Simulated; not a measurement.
The system is GaCuSe2.

```
Se Ga Cu
1.0
    -2.80955    2.80955    5.51300
     2.80955   -2.80955    5.51300
     2.80955    2.80955   -5.51300
Se Ga Cu
4 2 2
Direct
  0.12562 0.62500 0.00062
  0.87500 0.87438 0.49938
  0.62438 0.12500 0.99938
  0.37500 0.37562 0.50062
  0.25000 0.75000 0.50000
  0.50000 0.50000 0.00000
  0.75000 0.25000 0.50000
  0.00000 0.00000 0.00000
```

Base run:

- Program: an electronic-structure code
- Functional: LDA
- Potentials or basis: all-electron LAPW, scalar-relativistic
- Cutoff: 298 eV
- Density cutoff: 1191 eV
- Basis error allowed: 0.002 eV/atom
- k mesh: 7 × 7 × 7
- Occupations: fermi-dirac, width 0.05 eV
- Spin: no spin polarisation

Its results: pressure -2.9 GPa; largest force 0.450 eV/Å.

Task: After a change of settings the same cell gave: pressure 2.9 GPa; largest force 0.389 eV/Å. Which change was it?
A. functional from LDA to PBEsol; basis error allowed from 0.002 eV/atom to 0.001 eV/atom
B. functional from LDA to PBE
C. functional from LDA to PBEsol

Result: B.

PBE binds less tightly than LDA, so the same cell stands under more pressure.

Caveats: the run has no spin polarisation (some runs).

Not every run made on this cell is shown here.

Wall-clock times with 8 atoms in the input: PBEsol single point, 74 s; LDA band structure, 79 s; PBEsol band structure, 82 s; PBE band structure, 85 s. They ran on 4 threads of Intel Xeon 6975P-C (Granite Rapids). Each time covers all that its run computed. The hosts were shared with other jobs. The program was a development build.
